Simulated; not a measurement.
Trial inputs on TiFe

All trials start from this input:

```yaml
crystal:
  lattice:
    - [2.976, 0.0, 0.0]
    - [0.0, 2.976, 0.0]
    - [0.0, 0.0, 2.976]
  atoms:
    - { symbol: Ti, position: [0.5, 0.5, 0.5] }
    - { symbol: Fe, position: [0.0, 0.0, 0.0], spin: 4.0 }
basis:
  ecutwfc: 420
kpoints:
  mp_grid: { grid: [6, 6, 6] }
hamiltonian:
  xc: pbe
scf:
  occupations: { method: gaussian, width: 0.1 }
  lower_state_search: "off"
output:
  forces: true
  stress: true
  eigenvalues: true
  populations: true
magnetization:
  spin_polarized: true
```

Command:

```bash
dft run input.yaml --threads 1 --pin off --max-ram 1331MiB --backend cpu --events-out ev --progress --plain --runs-dir out
```

The run converges in 23 SCF iterations on 20 irreducible k-points: pressure -3.43 GPa, no gap, cell moment 0.04 μB. It warns that the starting moments were lost.

These settings were drawn at random to show what each does; none of the numbers is a converged property of the crystal. Each trial's input is given as a difference from the reference's; energies are extrapolated to zero smearing where there is one, and pressure is positive in compression.

**Question.** Trial 1 (volume scaled):

```diff
 crystal:
   lattice:
-    - [2.976, 0.0, 0.0]
-    - [0.0, 2.976, 0.0]
-    - [0.0, 0.0, 2.976]
+    - [3.1536627423, 0.0, 0.0]
+    - [0.0, 3.1536627423, 0.0]
+    - [0.0, 0.0, 3.1536627423]
   atoms:
-    - { symbol: Fe, position: [0.0, 0.0, 0.0], spin: 4.0 }
+    - { symbol: Fe, position: [0.0, 0.0, 0.0], spin: 0.12 }
 basis:
-  ecutwfc: 420
+  ecutwfc: 150
+  ecutrho_ratio: 8
 kpoints:
-  mp_grid: { grid: [6, 6, 6] }
+  mp_grid: { kspacing: 0.92 }
 scf:
-  occupations: { method: gaussian, width: 0.1 }
+  occupations: { method: tetrahedron_uncorrected }
+  n_extra_bands: 30
+  mixing: { algorithm: anderson, beta: 0.082 }
+  max_iter: 96
 output:
+  dos: { projected: true }
```

How does this run end?

**Answer.** The run converges in 34 SCF iterations on 4 irreducible k-points: energy 51.34 eV per atom above the reference, pressure -131 GPa (unreliable at so low a cutoff), no gap, cell moment 0.00 μB. It warns that the printed bands weren't solved further after the SCF; that the cutoff lies under the recommended one, 420 eV for these potentials; that the starting moments were lost; that the state wasn't tested for a lower one.

**Question.** Trial 2:

```diff
 crystal:
   atoms:
-    - { symbol: Fe, position: [0.0, 0.0, 0.0], spin: 4.0 }
+    - { symbol: Fe, position: [0.0, 0.0, 0.0], spin: 0.12 }
 output:
+  dos: {}
```

What does the program give?

**Answer.** The run converges in 35 SCF iterations on 20 irreducible k-points: the reference's energy to 0.01 meV per atom, pressure -3.43 GPa, no gap, cell moment 0.04 μB.

**Question.** Trial 3 (volume scaled):

```diff
 crystal:
   lattice:
-    - [2.976, 0.0, 0.0]
-    - [0.0, 2.976, 0.0]
-    - [0.0, 0.0, 2.976]
+    - [3.0151623858, 0.0, 0.0]
+    - [0.0, 3.0151623858, 0.0]
+    - [0.0, 0.0, 3.0151623858]
   atoms:
-    - { symbol: Fe, position: [0.0, 0.0, 0.0], spin: 4.0 }
+    - { symbol: Fe, position: [0.0, 0.0, 0.0], spin: 0.12 }
 basis:
-  ecutwfc: 420
+  ecutwfc: 330
 hamiltonian:
+  dispersion: none
```

What happens?

**Answer.** The run converges in 29 SCF iterations on 20 irreducible k-points: pressure -9.68 GPa, no gap, cell moment 0.04 μB. It warns that the cutoff lies under the recommended one, 420 eV for these potentials.

**Question.** Trial 4:

```diff
 crystal:
   atoms:
-    - { symbol: Fe, position: [0.0, 0.0, 0.0], spin: 4.0 }
+    - { symbol: Fe, position: [0.0, 0.0, 0.0], spin: 0.12 }
 basis:
+  xc_grid: 3
 hamiltonian:
-  xc: pbe
+  xc: lda
```

What happens?

**Answer.** The run converges in 34 SCF iterations on 20 irreducible k-points: pressure -16.72 GPa, no gap, cell moment 0.05 μB.

Wall-clock times with 2 atoms in the input: PBE single point (4 runs), 3.4 to 12 s each; LDA single point, 12 s. They ran on one thread (processor not recorded). This isn't a like-for-like benchmark. The program was a development build.
